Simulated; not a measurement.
**SrC$_{2}$: the gap against volume**

SrC$_{2}$, I4/mmm, a = 4.050 Å, c = 6.744 Å. The structure is a COD entry; whether it is the stable form wasn't checked. The program: PBEsol, PAW, 420 eV, Γ-centred 10×10×10 mesh on 3 atoms, Gaussian smearing 0.02 eV; no spin polarisation. Shape and atoms are relaxed at each volume; x = ln(V/V0) with V0 = 18.437 Å³/atom. The gap is read at the mesh points alone.

| x | gap y (eV) |
| --- | --- |
| -0.1278 | 0.911 |
| -0.0943 | 1.053 |
| -0.0619 | 1.184 |
| -0.0305 | 1.305 |
| 0.0000 | 1.417 |
| 0.0296 | 1.522 |
| 0.0583 | 1.620 |
| 0.0953 | ? |

Q: Fit a straight line to the other rows, give the volume deformation potential of the gap and its pressure coefficient, and predict the missing gap. B0 = 51.4 GPa.

A: Means x = -0.03237, y = 1.2874; Σ(Δx)² = 0.02693, ΣΔxΔy = 0.1024; the slope is their ratio. y = 1.4105 + 3.8034 x. The slope is the deformation potential a = dE_g/d ln V = 3.80 eV, and dE_g/dP = −a/B0 = -74.0 meV/GPa. With a term in x² added, the coefficient of x becomes 3.618, 5 % less, which shows how far this figure hangs on the form. At x = 0.0953 the fit asked for gives 1.773 eV. The run gave 1.741 eV, so the fit is 0.032 eV too high, 3.9 % of the span of the series, against an rms of 0.009 eV on the fitted rows. The row lies outside the fitted range. With a term in x² added, a fit to the same known rows predicts 1.738 eV, so most of the miss is curvature that the known rows already hold.

Semilocal functionals give gaps under the measured ones; changes of the gap mostly carry over better.

Wall times with 3 atoms in the input, where recorded: PBEsol fixed-volume relaxation (7 runs), 19 to 21 s each on one thread of Arm Neoverse V2; PBEsol cell relaxation, 35 s on one thread of Arm Neoverse N1. Launch command of the longest: `dft run input.yaml --threads 1 --pin off --max-ram 3072MiB --backend cpu --events-out ev --progress --plain --runs-dir out`. This isn't a like-for-like benchmark. The hosts were shared, and the program was a development build.
